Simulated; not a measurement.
## CsGe: what symmetry allows forces and stress to be

```
CELL_PARAMETERS angstrom
2.80485 -7.59624 0.00000
2.80485 7.59624 0.00000
0.00000 0.00000 4.05131
ATOMIC_POSITIONS crystal
Cs 0.62380 0.37620 0.75879
Cs 0.37620 0.62380 0.25879
Ge 0.94513 0.05487 0.74121
Ge 0.05487 0.94513 0.24121
```

Theory: DFT PBE, scalar-relativistic, plane waves, PAW.

Settings: cutoff 420 eV, Γ-centred mesh 8×8×10 on the computed 4-atom cell, Gaussian smearing of 0.10 eV; no spin polarisation.

This distorted cell has space group Cmc2_1, with 4 operations.

Problem. Without a calculation: in which directions can each atom feel a force?

Solution. A force must be left unchanged by every operation that keeps its atom in place, so it lies in the space that those operations leave fixed. Atoms that the group maps onto each other feel forces of one size.
```
atom site symmetry operations at the site equivalent to atom allowed force (Cartesian)
 Cs1            m..                       2                   1  in the plane normal to (1.00, 0.00, 0.00)
 Cs2            m..                       2                   1  in the plane normal to (1.00, 0.00, 0.00)
 Ge3            m..                       2                   3  in the plane normal to (1.00, 0.00, 0.00)
 Ge4            m..                       2                   3  in the plane normal to (1.00, 0.00, 0.00)
```

That leaves 4 independent force components of 12, tied by 1 condition that the forces sum to zero, so 3 remain. A relaxation in this cell that keeps the symmetry moves the atoms in these directions alone.

Problem. And the stress tensor?

Solution. It must be invariant under the point group, which leaves 3 independent components: yz, xz, xy vanish.

Problem. Do the computed values obey this?

Solution. Yes. Forces (eV/Å):
```
Cs1  0.000 -0.492 -0.060
Cs2  0.000  0.492 -0.060
Ge3  0.000 -0.985  0.060
Ge4  0.000  0.985  0.060
```

Stress (GPa, compression positive, xx yy zz yz xz xy): 1.79 -0.67 0.64 0.00 0.00 0.00. The program imposes the same operations on density, forces and stress, so this confirms the analysis and is no independent test of the calculation.

Timing: the PBE single point behind this (4 atoms in its input) needed 33 s of wall time on one thread (processor not recorded). The program was a development build.
